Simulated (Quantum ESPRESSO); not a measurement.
Something may be wrong with this Quantum ESPRESSO 7.5 calculation of TiRh.

Contents of pw.in:

```
&CONTROL
  calculation = 'scf'
  prefix = 'pwscf'
  outdir = './tmp'
  pseudo_dir = './pseudo'
  tprnfor = .true.
  tstress = .true.
  disk_io = 'nowf'
/
&SYSTEM
  ibrav = 0
  nat = 2
  ntyp = 2
  ecutwfc = 45
  ecutrho = 360
  nbnd = 21
  occupations = 'smearing'
  smearing = 'fd'
  degauss = 0.00367493
/
&ELECTRONS
  conv_thr = 4d-10
  electron_maxstep = 5
  mixing_beta = 0.5
/
ATOMIC_SPECIES
Rh   102.9055 rh_pbesol_v1.4.uspp.F.UPF
Ti    47.8670 ti_pbesol_v1.4.uspp.F.UPF
CELL_PARAMETERS angstrom
   2.9880000000   -0.0597600000    0.0000000000
  -0.0597600000    2.9880000000    0.0000000000
   0.0000000000    0.0000000000    3.3500000000
ATOMIC_POSITIONS crystal
Rh     0.0000000000    0.0000000000    0.0000000000
Ti     0.5000000000    0.5000000000    0.5000000000
K_POINTS automatic
9 9 8 0 0 0
```

Potentials or basis: GBRV 1.5 PBEsol.

Launch:

```console
$ OMP_NUM_THREADS=1 mpirun -n 2 pw.x -nk 2 -in pw.in > pw.out
```

pw.out:

```text
This program is part of the open-source Quantum ESPRESSO suite
     for quantum simulation of materials; please cite
         "P. Giannozzi et al., J. Phys.:Condens. Matter 21 395502 (2009);
         "P. Giannozzi et al., J. Phys.:Condens. Matter 29 465901 (2017);
         "P. Giannozzi et al., J. Chem. Phys. 152 154105 (2020);
     in publications or presentations arising from this work. More details at

     Message from routine setup:
     using ibrav=0 with symmetry is DISCOURAGED, use correct ibrav instead

     K-points division:     npool     =       2
     Subspace diagonalization in iterative solution of the eigenvalue problem:
     a serial algorithm will be used

     G-vector sticks info
     --------------------
     sticks:   dense  smooth     PW     G-vecs:    dense   smooth      PW
     Sum         915     457    141                23285     8223    1495

     Using Slab Decomposition

     bravais-lattice index     =            0
     lattice parameter (alat)  =       5.6476  a.u.
[... 56 lines left out ...]
     Rh               15.00   102.90550     Rh( 1.00)
     Ti               12.00    47.86700     Ti( 1.00)

      8 Sym. Ops., with inversion, found

   Cartesian axes

     site n.     atom                  positions (alat units)
         1        Rh     tau(   1) = (   0.0000000   0.0000000   0.0000000  )
         2        Ti     tau(   2) = (   0.4899020   0.4899020   0.5604636  )

     number of k points=   125  Fermi-Dirac smearing, width (Ry)=  0.0037

     Number of k-points >= 100: set verbosity='high' to print them.

     Dense  grid:    23285 G-vectors     FFT dimensions: (  36,  36,  40)

     Smooth grid:     8223 G-vectors     FFT dimensions: (  25,  25,  27)

     Check: negative core charge=   -0.000007

     Initial potential from superposition of free atoms

     starting charge      25.4999, renormalised to      27.0000

     negative rho (up, down):  5.682E-02 0.000E+00
     Starting wfcs are   22 randomized atomic wfcs

     Self-consistent Calculation

     iteration #  1     ecut=    45.00 Ry     beta= 0.50
     Davidson diagonalization with overlap
     ethr =  1.00E-02,  avg # of iterations =  2.7

     negative rho (up, down):  6.196E-02 0.000E+00
[... 37 lines left out ...]
     total energy              =    -290.37492756 Ry
     estimated scf accuracy    <       0.33483691 Ry

     End of self-consistent calculation

     convergence NOT achieved after   5 iterations: stopping

=------------------------------------------------------------------------------=
   JOB DONE.
=------------------------------------------------------------------------------=
```

How did it end, and where is the flaw?

The calculation stopped without meeting its thresholds. The input holds a flaw that was put in on purpose: too few SCF iterations.

The PBEsol single point behind this (2 atoms in its input) lasted 8.9 s of wall time on 2 MPI ranks of Arm Neoverse V2. The host was shared with other jobs, which can slow a run.
